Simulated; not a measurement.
Molecular dynamics of Th2NiC2

Computed with an electronic-structure code (plane waves, PAW, 420 eV cutoff): PBE, scalar-relativistic, collinear spin, Γ-centred 4×4×4 mesh, 0.05 eV Gaussian smearing; PAW files: the program's generated set soft_2.

The chain of runs began from a structure of the Materials Project database, expanded in volume; all values here are this work's own. Such entries can be computed or ordered models and not known phases.

A 1×1×2 supercell of the relaxed crystal (10 atoms) starts from its ideal positions with Maxwell–Boltzmann velocities for 600 K; NVT with a Nosé–Hoover thermostat, time step 2.0 fs.

```xyz
10
Lattice="-1.886 1.886 6.150 1.886 -1.886 6.150 3.772 3.772 -12.300" Properties=species:S:1:pos:R:3 pbc="T T T"
C     1.886    1.886   -4.232
C     1.886    1.886    4.232
Ni    0.000    0.000    0.000
Th    1.886    1.886   -1.796
Th    1.886    1.886    1.796
C     3.772    3.772  -10.382
C     3.772    3.772   -1.918
Ni    1.886    1.886   -6.150
Th    3.772    3.772   -7.946
Th    3.772    3.772   -4.354
```

Starting moments (μB, in the order of the atoms): 0.0, 0.0, 0.05, 0.0, 0.0, 0.0, 0.0, 0.05, 0.0, 0.0.

Q: How do temperature, potential energy and pressure develop over the first steps?

A: Kinetic energy flows into the lattice: the temperature goes from 600 K to 223 K after 40 fs and is still falling, with the potential energy 45 meV/atom over the start. Starting from the bottom of their wells, the modes swing together and trade kinetic for potential energy, and the thermostat adds or takes energy besides: kinetic plus potential energy has changed by 1 meV/atom at the last step. The run is far too short for thermal averages. The temperature counts 3N − 3 degrees of freedom, and the pressure holds the kinetic part.

```
t (fs)  T (K)  E_pot − E_pot(0) (meV/atom)  P (GPa)  rms shift (Å)  drift of the conserved energy (meV/atom)
   0.0    600                          0.0     0.54          0.000                                      0.00
   4.0    578                          2.6     0.61          0.026                                      0.02
   8.0    520                          9.4     0.69          0.050                                      0.06
  12.0    446                         18.1     0.76          0.071                                      0.10
  16.0    378                         26.1     0.84          0.087                                      0.12
  20.0    329                         31.9     0.91          0.100                                      0.12
  24.0    298                         35.6     1.00          0.108                                      0.10
  28.0    277                         38.2     1.12          0.113                                      0.09
  32.0    258                         40.7     1.30          0.117                                      0.08
  36.0    239                         43.2     1.53          0.119                                      0.09
  40.0    223                         45.3     1.79          0.120                                      0.11
```

Q: At t = 34.0 fs the atoms stand as follows. Give the forces (eV/Å).
```xyz
10
Lattice="-1.886 1.886 6.150 1.886 -1.886 6.150 3.772 3.772 -12.300" Properties=species:S:1:pos:R:3 pbc="T T T"
C     1.916    1.828   -4.260
C     1.880    1.919    4.233
Ni    0.023    0.032   -0.154
Th    1.871    1.876   -1.772
Th    1.889    1.883    1.814
C     3.832    3.855  -10.490
C     3.741    3.617   -2.033
Ni    1.899    1.723   -6.173
Th    3.855    3.796   -7.980
Th    3.688    3.798   -4.304
```

A: 
```tsv
atom	Fx	Fy	Fz
C1	-0.22	0.09	0.21
C2	0.18	-0.35	-0.29
Ni3	-0.03	-0.13	1.21
Th4	0.33	-0.20	-0.29
Th5	-0.05	0.25	-0.38
C6	-0.25	-0.23	0.09
C7	0.13	0.73	0.73
Ni8	-0.05	0.63	0.31
Th9	-0.83	-0.27	0.25
Th10	0.80	-0.52	-1.85
```

Run time: 6 min on 8 threads of Arm Neoverse V1 (shared host), peak memory 1.2 GiB.

Scalar-relativistic only: spin–orbit splittings of the heavy atoms' levels are missing. The starting moments died out; a magnetic state reached from other starts isn't excluded. The k-mesh is coarse, so small energy differences aren't converged.
